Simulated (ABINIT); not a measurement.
A calculation with ABINIT 10.8.3 (patched build) of HgF (ASE script, structure from a P1 CIF):

The input run.py:

```python
import json, os
import numpy as np
from ase.units import GPa
from ase.calculators.abinit import Abinit, AbinitProfile
from ase.io import read

atoms = read('HgF.cif')

profile = AbinitProfile(command='abinit', pp_paths=[os.path.abspath('pseudos')])
params = dict(
    pps='pawxml', xc='PBE',
    ecut=625.8619,
    pawecutdg=1224.5124,
    kptopt=1,
    ngkpt=[10, 10, 10],
    nshiftk=1,
    shiftk=[0.0, 0.0, 0.0],
    ixc=11,
    nband=23,
    occopt=3,
    tsmear=0.05,
    nstep=100,
    tolvrs=1e-09,
    prtwf=0,
    prtden=0,
)

atoms.calc = Abinit(profile=profile, directory='run', **params)
energy = atoms.get_potential_energy()
forces = atoms.get_forces()
stress = atoms.get_stress()
print(f'energy {energy:.6f} eV')
print('forces (eV/A)')
print(np.round(forces, 5))
print('stress (GPa, Voigt, tension positive)', np.round(stress / GPa, 4))
json.dump(dict(energy=energy, forces=forces.tolist(), stress=stress.tolist(), cell=atoms.cell.tolist(), frac=atoms.get_scaled_positions(wrap=False).tolist()), open('results.json', 'w'))
```

File HgF.cif:

```cif
data_HgF
_cell_length_a 6.03326611
_cell_length_b 6.03326611
_cell_length_c 6.03326611
_cell_angle_alpha 144.68596566
_cell_angle_beta 144.68596566
_cell_angle_gamma 50.80275468
_space_group_name_H-M_alt 'P1'
_space_group_name_Hall 'P 1'
_space_group_IT_number 1
loop_
_space_group_symop_operation_xyz
'x,y,z'
loop_
_atom_site_label
_atom_site_type_symbol
_atom_site_symmetry_multiplicity
_atom_site_Wyckoff_symbol
_atom_site_fract_x
_atom_site_fract_y
_atom_site_fract_z
_atom_site_occupancy
Hg1 Hg 1 a 0.8890000000 0.8890000000 0.0000000000 1
Hg2 Hg 1 a 0.1110000000 0.1110000000 0.0000000000 1
F1 F 1 a 0.6770000000 0.6770000000 0.0000000000 1
F2 F 1 a 0.3230000000 0.3230000000 0.0000000000 1
```

Potentials or basis: JTH PAW PBE v2.0.

Run with:

```bash
$ python run.py
```

Question: Write the same calculation in another form: native input, structure from a POSCAR.

Answer: As run:

The input run.abi:

```
# Pseudopotentials
pp_dirpath "./"
pseudos "Hg.GGA_PBE-JTH.xml, F.GGA_PBE-JTH.xml"

# Structure
structure "poscar:POSCAR"
natom 4

# Plane-wave basis
ecut 23.0
pawecutdg 45.0

# k points
kptopt 1
ngkpt 10 10 10
nshiftk 1
shiftk 0.0 0.0 0.0

# Exchange and correlation
ixc 11

# Bands and occupations
nband 23
occopt 3
tsmear 0.00183747

# SCF cycle
nstep 100
tolvrs 1.0e-9

# Output
iomode 3
prtwf 0
prtden 0
prteig 0
prtebands 0
enunit 1
```

Contents of POSCAR:

```
HgF
1.0
   -1.8300000000      1.8300000000      5.4500000000
    1.8300000000     -1.8300000000      5.4500000000
    1.8300000000      1.8300000000     -5.4500000000
Hg F
2 2
Direct
    0.8890000000      0.8890000000      0.0000000000  Hg
    0.1110000000      0.1110000000      0.0000000000  Hg
    0.6770000000      0.6770000000      0.0000000000  F
    0.3230000000      0.3230000000      0.0000000000  F
```

Potentials or basis: JTH PAW PBE v2.0.

The run is started by

```console
$ abinit run.abi > log 2>&1
```

Both were run:

|  | ASE script, structure from a P1 CIF | native input, structure from a POSCAR |
| --- | --- | --- |
| Pressure | 4.2 GPa | 4.2 GPa |
| Largest force | 2.710 eV/Å | 2.710 eV/Å |
| Band gap on the k mesh | 1.35 eV, indirect (least direct gap 2.19 eV) | 1.35 eV, indirect (least direct gap 2.19 eV) |

Keys that steer only the numerical path or the files written may differ.

Caveat: spin-orbit coupling is left out, which moves the levels of the heavy elements; forces of over 1 eV/Å show positions far from the minimum, so gaps and moduli don't describe the material at rest; the atomic spheres overlap.

Time and hardware: two timed runs behind this (PBE single point; inputs of 4 atoms) needed 11 min of wall time each, on one thread of Arm Neoverse V1. The hosts were shared with other jobs, which can slow a run.
